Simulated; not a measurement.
Runs of the program on MoS2. It takes space group R3m (No. 160, trigonal). The conventional cell has a = 3.160 Å, b = 3.160 Å, c = 18.450 Å, α = 90.00°, β = 90.00°, γ = 120.00°. Mo (site symmetry 3m) has 6 S at 2.39 Å as nearest neighbours. S (site symmetry 3m) has 3 Mo at 2.39 Å as nearest neighbours. S (site symmetry 3m) is surrounded by 3 Mo at 2.39 Å. Measurements of this composition are mostly on another form, of space group No. 194.

```tsv
task	level	k mesh	cutoff (eV)	smearing	gap on the mesh (eV)	pressure (GPa)	V0 of scaled cells (Å³/atom)	B0 (GPa)	largest force (eV/Å)
equation of state	r2SCAN	10 × 10 × 10	-	fermi-dirac 0.05 eV	-	-	18.20	(d)	-
band structure	r2SCAN	10 × 10 × 10	246	fermi-dirac 0.05 eV	1.06	4.2	-	-	0.36
equation of state	LDA	10 × 10 × 10	-	fermi-dirac 0.05 eV	-	-	17.46	163	-
equation of state	PBEsol	10 × 10 × 10	-	fermi-dirac 0.05 eV	-	-	17.77	155	-
single point	PBE	6 × 6 × 6	246	fermi-dirac 0.03 eV	0.93	5.4	-	-	0.53
band structure	PBEsol	10 × 10 × 10	246	fermi-dirac 0.05 eV	0.91	(b)	-	-	0.26
phonons	PBE	10 × 10 × 10	263	fermi-dirac 0.05 eV	0.96	-	-	-	0.52
band structure	PBE	10 × 10 × 10	246	fermi-dirac 0.05 eV	0.96	5.4	-	-	0.52
band structure	LDA	10 × 10 × 10	246	fermi-dirac 0.05 eV	(a)	-2.4	-	-	(c)
```

Alike in all rows: potentials or basis all-electron LAPW, scalar-relativistic; no spin polarisation; cell as given; basis error allowed 0.002 eV/atom.

**Question.** Estimate the missing entries.

**Answer.** (a) 0.88; (b) 0.4; (c) 0.09; (d) 150.

Caveats: the cell was scaled at fixed shape and fractional positions, which overstates the stiffness of a crystal with free parameters, most of all of layers and chains (some runs).

A k mesh can miss the band edges, and the runs leave out spin-orbit coupling on Mo.

Not every run made on this cell is shown here.

Time and hardware: 9 timed runs behind this needed 3.8 s to 5.8 min of wall time each (median 65 s), on 2 threads of various AMD EPYC, Arm Neoverse and Intel Xeon processors. Among them: PBE single point (3 atoms), 3.8 s; LDA band structure (3 atoms), 58 s; r2SCAN band structure (3 atoms), 60 s; PBE phonon run, 2.9 min; PBEsol equation of state (3 atoms), 5.4 min; r2SCAN equation of state (3 atoms), 5.8 min. This isn't a like-for-like benchmark. The hosts were shared, and the program was a development build.
